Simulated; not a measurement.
## VO2 under changes of volume

One of the cells (11.418 Å³/atom); the others are scaled copies at fixed shape and fractional positions:

```
CELL_PARAMETERS angstrom
6.01500 -1.84650 0.00000
6.01500 1.84650 0.00000
-1.78036 0.00000 6.16820
ATOMIC_POSITIONS crystal
V 0.09800 0.09800 0.70000
V 0.90200 0.90200 0.30000
V 0.19500 0.19500 0.27500
V 0.80500 0.80500 0.72500
O 0.26200 0.26200 0.62700
O 0.73800 0.73800 0.37300
O 0.06600 0.06600 0.40500
O 0.93400 0.93400 0.59500
O 0.13700 0.13700 0.00900
O 0.86300 0.86300 0.99100
O 0.35800 0.35800 0.27100
O 0.64200 0.64200 0.72900
```

| Property | Result |
| --- | --- |
| Program | unnamed code |
| Functional | PBE |
| Dispersion | D3(BJ) |
| Potentials or basis | built-in PAW |
| Cutoff | 420 eV (not typed: the program's choice for these potentials) |
| k mesh | 8 × 8 × 5 |
| Occupations | fermi-dirac, width 0.05 eV |
| Spin | collinear spin, ferromagnetic start |
| Starting moments | [2.0, 2.0, 2.0, 2.0, 0.0, 0.0, 0.0, 0.0, 0.0, 0.0, 0.0, 0.0] μB |

| volume (Å³/atom) | energy over the lowest point (meV/atom) | pressure (GPa) | largest force (eV/Å) |
| --- | --- | --- | --- |
| 10.733 | 34.72 | 16.0 | 3.891 |
| 10.961 | ? | ? | ? |
| 11.190 | 4.61 | 5.5 | 3.360 |
| 11.418 | 0.00 | 1.1 | 3.120 |
| 11.646 | 1.41 | -2.9 | 2.896 |
| 11.875 | 8.24 | -6.5 | 2.687 |
| 12.103 | 19.92 | -9.8 | 2.491 |

Question: What does the run at 10.961 Å³/atom give?

Answer: Energy over the lowest point 15.96 meV/atom; pressure 10.5 GPa; largest force 3.616 eV/Å.

Worked out: A Birch-Murnaghan fit of order 3 (a polynomial in V^(-2/3)) to the other rows has its minimum at 11.48 Å³/atom with B0 = V·E''(V) = 207 GPa and B' = 4.4 at fixed shape and positions, which overstates the stiffness. It gives 15.96 meV/atom at 10.961 Å³/atom, against the run's 15.96, and -dE/dV = 10.5 GPa, against 10.5.

Energies are extrapolated to zero smearing.

Caveats: pairwise dispersion overbinds metals, which lowers pressure and volume; forces of over 1 eV/Å show positions far from the minimum, so gaps and moduli don't describe the material at rest.

Time and hardware: 7 timed runs behind this (PBE+D3(BJ) single point; inputs of 12 atoms) needed 73 s to 1.9 min of wall time each (median 82 s), on 2 threads of Arm Neoverse V2. Launch command: `dft run input.yaml --threads 2 --pin off --max-ram 5120MiB --backend cpu --events-out ev --progress --plain --runs-dir out`. The hosts were shared, so the times are rough. The program was a development build.
